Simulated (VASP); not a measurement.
# TiO (P-6m2) in VASP: a series of runs

Aim: see how the results for TiO move with the level of theory and the settings. Levels: r2SCANh+D4, PBEsol+D3(BJ), vdW-DF2. Tasks: single point, relaxation of the atoms.

Everything below comes from runs of VASP 6.6.1. Logs are shortened: lines on timing, memory, paths and dates and some standing lists are left out, and cuts for length are marked.

**1. The structure**

Symmetry: P-6m2, No. 187, hexagonal system. The conventional cell has a = 3.031 Å, b = 3.031 Å, c = 3.238 Å, α = 90.00°, β = 90.00°, γ = 120.00°. Around Ti (site symmetry -6m2) lie 6 O at 2.38 Å. O (site symmetry -6m2) has 6 Ti at 2.38 Å as nearest neighbours.

**2. Single point, r2SCANh+D4**

Input file run.py:

```python
from ase import Atoms
from ase.calculators.vasp import Vasp
from ase.dft.bandgap import bandgap

atoms = Atoms(
    ['Ti', 'O'],
    cell=[[3.031, 0.0, 0.0], [-1.5155, 2.6249229989, 0.0], [0.0, 0.0, 3.2377]],
    scaled_positions=[[0.6666666667, 0.3333333333, 0.0], [0.0, 0.0, 0.5]],
    pbc=True,
)
calc = Vasp(
    directory='calc',
    pp='PBE',
    setups='recommended',
    prec='Accurate',
    encut=520,
    ediff=1e-06,
    ismear=0,
    sigma=0.01,
    lreal=False,
    lasph=True,
    nelm=80,
    algo='Normal',
    isif=2,
    lwave=False,
    lcharg=False,
    metagga='R2SCAN',
    lhfcalc=True,
    aexx=0.1,
    lmixtau=True,
    precfock='Fast',
    ivdw=13,
    vdw_s6=1.0,
    vdw_s8=0.8324,
    vdw_a1=0.4944,
    vdw_a2=5.9019,
    nelmin=4,
    kpts=[5, 5, 4],
    gamma=False,
)
atoms.calc = calc

print('energy (eV):', atoms.get_potential_energy())
print('free energy (eV):', atoms.get_potential_energy(force_consistent=True))
print('forces (eV/A):')
print(atoms.get_forces())
print('stress (eV/A^3, Voigt):', atoms.get_stress())
print('Fermi level (eV):', calc.get_fermi_level())
gap, top, bottom = bandgap(calc)
print('band gap (eV):', gap, 'from (spin, k, band)', top, 'to', bottom)
```

Potentials or basis: VASP PAW PBE potentials, release 64 (Ti_sv, O).

Command:

```bash
$ python run.py
```

What it wrote:

```text
energy (eV): -24.93280886
free energy (eV): -24.93280886
forces (eV/A):
[[ 0. -0.  0.]
 [-0.  0.  0.]]
stress (eV/A^3, Voigt): [ 0.21798723  0.21798723  0.35450045  0.         -0.          0.        ]
Fermi level (eV): 7.09544353
band gap (eV): 0.9850000000000003 from (spin, k, band) (0, np.int64(5), np.int64(8)) to (0, np.int64(5), np.int64(9))
```

OUTCAR:

```text
AEXX = 0.100000
   ENCUT = 520.000000
   EDIFF = 1.00e-06
   METAGGA = R2SCAN
   PREC = Accurate
   PRECFOCK = Fast
   ISIF = 2
   ISMEAR = 0
   NELM = 80
   NELMIN = 4
   IVDW = 13
   LASPH = .TRUE.
   LHFCALC = .TRUE.
   LREAL = .FALSE.

 ion  position               nearest neighbor table
   1  0.667  0.333  0.000-   2 2.38   2 2.38   2 2.38   2 2.38   2 2.38   2 2.38
   2  0.000  0.000  0.500-   1 2.38   1 2.38   1 2.38   1 2.38   1 2.38   1 2.38

  LATTYP: Found a hexagonal cell.
 ALAT       =     3.0310000000
 C/A-ratio  =     1.0681953151

  Lattice vectors:

 A1 = (   3.0310000000,   0.0000000000,   0.0000000000)
 A2 = (  -1.5155000000,   2.6249229989,   0.0000000000)
 A3 = (   0.0000000000,   0.0000000000,   3.2377000000)

Analysis of symmetry for initial positions (statically):
=====================================================================
 Subroutine PRICEL returns:
 Original cell was already a primitive cell.

 Routine SETGRP: Setting up the symmetry group for a
 hexagonal supercell.

 Subroutine GETGRP returns: Found 12 space group operations
 (whereof 12 operations were pure point group operations)
 out of a pool of 24 trial point group operations.

The static configuration has the point symmetry D_3h.

Analysis of symmetry for dynamics (positions and initial velocities):
=====================================================================
 Subroutine PRICEL returns:
 Original cell was already a primitive cell.

 Routine SETGRP: Setting up the symmetry group for a
 hexagonal supercell.

 Subroutine GETGRP returns: Found 12 space group operations
 (whereof 12 operations were pure point group operations)
 out of a pool of 24 trial point group operations.

The dynamic configuration has the point symmetry D_3h.

 Subroutine INISYM returns: Found 12 space group operations
 (whereof 12 operations are pure point group operations),
 and found     1 'primitive' translations

----------------------------------------------------------------------------------------

                                     Primitive cell

  volume of cell :      25.7596

  direct lattice vectors                    reciprocal lattice vectors
     3.031000000  0.000000000  0.000000000     0.329924117  0.190481778  0.000000000
    -1.515500000  2.624922999  0.000000000     0.000000000  0.380963556  0.000000000
     0.000000000  0.000000000  3.237700000     0.000000000  0.000000000  0.308861229

  length of vectors
     3.031000000  3.031000000  3.237700000     0.380963556  0.380963556  0.308861229

  position of ions in fractional coordinates (direct lattice)
     0.666666667  0.333333333  0.000000000
     0.000000000  0.000000000  0.500000000

  ion indices of the primitive-cell ions
   primitive index   ion index
                 1           1
                 2           2

----------------------------------------------------------------------------------------

 KPOINTS: KPOINTS created by Atomic Simulation Env

Automatic generation of k-mesh.
 Grid dimensions read from file:
 generate k-points for:    5    5    4

 Generating k-lattice:

  Cartesian coordinates                     Fractional coordinates (reciprocal lattice)
     0.065984823  0.038096356  0.000000000     0.200000000  0.000000000  0.000000000
     0.000000000  0.076192711  0.000000000     0.000000000  0.200000000  0.000000000
     0.000000000  0.000000000  0.077215307     0.000000000  0.000000000  0.250000000

  Length of vectors
     0.076192711  0.076192711  0.077215307

  Shift w.r.t. Gamma in fractional coordinates (k-lattice)
     0.000000000  0.000000000  0.500000000

 Subroutine IBZKPT returns following result:
 ===========================================

 Found     10 irreducible k-points:

 Following reciprocal coordinates:
            Coordinates               Weight
  0.000000  0.000000  0.125000      2.000000
  0.200000  0.000000  0.125000     12.000000
  0.400000  0.000000  0.125000     12.000000
  0.200000  0.200000  0.125000     12.000000
  0.400000  0.200000  0.125000     12.000000
  0.000000  0.000000  0.375000      2.000000
  0.200000  0.000000  0.375000     12.000000
  0.400000  0.000000  0.375000     12.000000
  0.200000  0.200000  0.375000     12.000000
  0.400000  0.200000  0.375000     12.000000
   k-points           NKPTS =     10   k-points in BZ     NKDIM =    100   number of bands    NBANDS=     13
   number of dos      NEDOS =    301   number of ions     NIONS =      2
   total plane-waves  NPLWV =  13824
   dimension x,y,z NGX =    24 NGY =   24 NGZ =   24
   dimension x,y,z NGXF=    48 NGYF=   48 NGZF=   48
   ions per type =               1   1
   NGX,Y,Z   is equivalent  to a cutoff of  13.16, 13.16, 12.32 a.u.
   NGXF,Y,Z  is equivalent  to a cutoff of  26.33, 26.33, 24.65 a.u.
 SYSTEM =  unknown system
   PREC   = accura    normal or accurate (medium, high low for compatibility)
   ISTART =      0    job   : 0-new  1-cont  2-samecut
   ICHARG =      2    charge: 1-file 2-atom 10-const
   ISPIN  =      1    spin polarized calculation?
   LNONCOLLINEAR =      F non collinear calculations
   LSORBIT =      F    spin-orbit coupling
   LASPH  =      T    aspherical Exc in radial PAW
   ENCUT  =  520.0 eV  38.22 Ry    6.18 a.u.   5.64  5.64  6.02*2*pi/ulx,y,z
   NELM   =     80;   NELMIN=  4; NELMDL= -5     # of ELM steps
   EDIFF  = 0.1E-05   stopping-criterion for ELM
   LREAL  =      F    real-space projection
   EDIFFG = 0.1E-04   stopping-criterion for IOM
   NSW    =      0    number of steps for IOM
   IBRION =     -1    ionic relax: 0-MD 1-quasi-New 2-CG
   NFREE  =      0    steps in history (QN), initial steepest desc. (CG)
   ISIF   =      2    stress and relaxation
   ISYM   =      3    0-nonsym 1-usesym 2-fastsym
   POTIM  = 0.5000    time-step for ionic-motion
   TEBEG  =    0.0;   TEEND  =   0.0 temperature during run
   PSTRESS=    0.0 pullay stress
   NELECT =      18.0000    total number of electrons
   NUPDOWN=      -1.0000    fix difference up-down
   EMIN   =  10.00;   EMAX   =-10.00  energy-range for DOS
   EFERMI =   0.00;   METHOD = LEGACY
   ISMEAR =     0;   SIGMA  =   0.01  broadening in eV -4-tet -1-fermi 0-gaus
   EFERMI_NEDOS =   21; number of points for ismear=-14 and -15
   IALGO  =     38    algorithm
   IMIX   =      1    mixing-type and parameters
     AMIX     =   0.40;   BMIX     =  1.00
     AMIX_MAG =   1.60;   BMIX_MAG =  1.00
  volume/ion in A,a.u.               =      12.88        86.92
  Fermi-wavevector in a.u.,A,eV,Ry     =   1.452734  2.745268 28.714208  2.110435
  Thomas-Fermi vector in A             =   2.570081
   LORBIT       =      0    0 simple, 1 ext, 2 COOP (PROOUT), +10 PAW based schemes
   METAGGA = R2SCAN    functional components
   LHFCALC =     T    Hartree Fock is set to
   PRECFOCK=fast      Normal, Fast or Accurate (Low or Medium for compatibility)
   ENCUT4O =  -1.0   cutoff for four orbital integrals eV
   NKREDX  =     1    reduce k-point grid by
   NKREDY  =     1    reduce k-point grid by
   NKREDZ  =     1    reduce k-point grid by
   AEXX    =    0.1000 exact exchange contribution
   HFSCREEN=    0.0000 screening length (either q_TF or 0.3 A-1)
   HFSCREENC=   0.0000 screening length for correlation (either q_TF or 0.3 A-1)
   ENCUTFOCK=  -1.0 apply spherical cutoff to Coloumb kernel
   IVDW    =    13    specifies the selected vdW correction
   LEPSILON=     F    determine dielectric tensor
   LRPA    =     F    only Hartree local field effects (RPA)
 non-spin polarized calculation
 Gauss-broadening in eV      SIGMA  =   0.01
  energy-cutoff  :      520.00
  volume of cell :       25.76
 maximum number of plane-waves:       708
 NGX is ok and might be reduce to    24
  NGX = 14; NGY = 14; NGZ = 14

 number of electron      18.0000004 magnetization

 Free energy of the ion-electron system (eV)
  ---------------------------------------------------
  ext. energy  EPLUGINS =         0.00000000
  ---------------------------------------------------
  free energy    TOTEN  =       -24.77642244 eV

  energy without entropy =      -24.77642244  energy(sigma->0) =      -24.77642244

 E-fermi :   7.0954     XC(G=0): -10.9278

 val. band max:        7.0332159707   @ k =   0.0000   0.0000   0.3750
 cond. band min:       8.0181814957   @ k =   0.0000   0.0000   0.3750
 fundamental gap:      0.9849655250
 Fermi energy:         7.0954435318

 k-point     1 :       0.0000    0.0000    0.1250
  band No.  band energies     occupation
      1     -54.7215      2.00000
      2     -29.4199      2.00000
      3     -29.1469      2.00000
      4     -29.1469      2.00000
      5     -14.2109      2.00000
      6       1.6215      2.00000
      7       3.0442      2.00000
      8       3.0442      2.00000
      9       5.3162      2.00000
     10       8.6968      0.00000
     11       8.6969      0.00000
     12       9.2135      0.00000
     13       9.9240      0.00000

 k-point     2 :       0.2000    0.0000    0.1250
  band No.  band energies     occupation
      1     -54.7037      2.00000
      2     -29.4004      2.00000
      3     -29.2802      2.00000
      4     -29.1763      2.00000
      5     -13.9804      2.00000
      6       1.5121      2.00000
      7       1.9359      2.00000
      8       2.9971      2.00000
      9       5.6923      2.00000
     10       8.4557      0.00000
     11       9.0211      0.00000
[... 115 lines left out ...]
 k-point    10 :       0.4000    0.2000    0.3750
  band No.  band energies     occupation
      1     -54.6582      2.00000
      2     -29.4586      2.00000
      3     -29.4474      2.00000
      4     -29.3014      2.00000
      5     -13.4709      2.00000
      6       0.6408      2.00000
      7       0.9904      2.00000
      8       1.9297      2.00000
      9       6.6037      2.00000
     10       9.3291      0.00000
     11       9.4580      0.00000
     12      10.2519      0.00000
     13      10.5243      0.00000

------------------------ aborting loop because EDIFF is reached ----------------------------------------

  DFT-D4 for vdW energy calculation

  Edisp (eV):   -0.15639

  FORCE on cell =-STRESS in cart. coord.  units (eV):
  Direction    XX          YY          ZZ          XY          YZ          ZX
  --------------------------------------------------------------------------------------
  -------------------------------------------------------------------------------------
  Total      -5.61526    -5.61526    -9.13179     0.00000    -0.00000     0.00000
  in kB    -349.25404  -349.25404  -567.97233     0.00000    -0.00000     0.00000
  external pressure =     -422.16 kB  Pullay stress =        0.00 kB

 VOLUME and BASIS-vectors are now :
 -----------------------------------------------------------------------------
  energy-cutoff  :      520.00
  volume of cell :       25.76
      direct lattice vectors                 reciprocal lattice vectors
     3.031000000  0.000000000  0.000000000     0.329924117  0.190481778  0.000000000
    -1.515500000  2.624922999  0.000000000     0.000000000  0.380963556  0.000000000
     0.000000000  0.000000000  3.237700000     0.000000000  0.000000000  0.308861229

 POSITION                                       TOTAL-FORCE (eV/Angst)
 -----------------------------------------------------------------------------------
      1.51550      0.87497      0.00000         0.000000     -0.000000      0.000000
      0.00000      0.00000      1.61885        -0.000000      0.000000      0.000000
 -----------------------------------------------------------------------------------
    total drift:                               -0.000001     -0.000004      0.000000

  FREE ENERGIE OF THE ION-ELECTRON SYSTEM (eV)
  ---------------------------------------------------
  free  energy   TOTEN  =       -24.9328088649 eV

  energy  without entropy=      -24.9328088649  energy(sigma->0) =      -24.93280886
```

INCAR:

```text
AEXX = 0.100000
ENCUT = 520.000000
SIGMA = 0.010000
VDW_S6 = 1.000000
VDW_S8 = 0.832400
VDW_A1 = 0.494400
VDW_A2 = 5.901900
EDIFF = 1.00e-06
ALGO = Normal
METAGGA = R2SCAN
PREC = Accurate
PRECFOCK = Fast
ISIF = 2
ISMEAR = 0
NELM = 80
NELMIN = 4
IVDW = 13
LASPH = .TRUE.
LCHARG = .FALSE.
LHFCALC = .TRUE.
LWAVE = .FALSE.
LMIXTAU = .TRUE.
LREAL = .FALSE.
```

Wall time 2.6 min (1 thread of Intel Xeon Platinum 8488C (Sapphire Rapids), shared host); peak memory 0.14 GiB.

What came out:

```
Free energy                : -24.9328 eV
Pressure                   : -42.2 GPa
Dispersion energy per atom : -0.078 eV
```

Stress tensor (GPa, compression positive):
```
-34.93   0.00   0.00
  0.00 -34.93   0.00
  0.00   0.00 -56.80
```

Caveat: the k mesh is coarse (spacing up to 0.49 Å⁻¹), so the values aren't converged, least of all with exact exchange; the pressure on the cell as given is tens of GPa; the PAW data sets were made with another functional, which shifts forces and pressure a little.

(Part 1 of 2 ends here.)
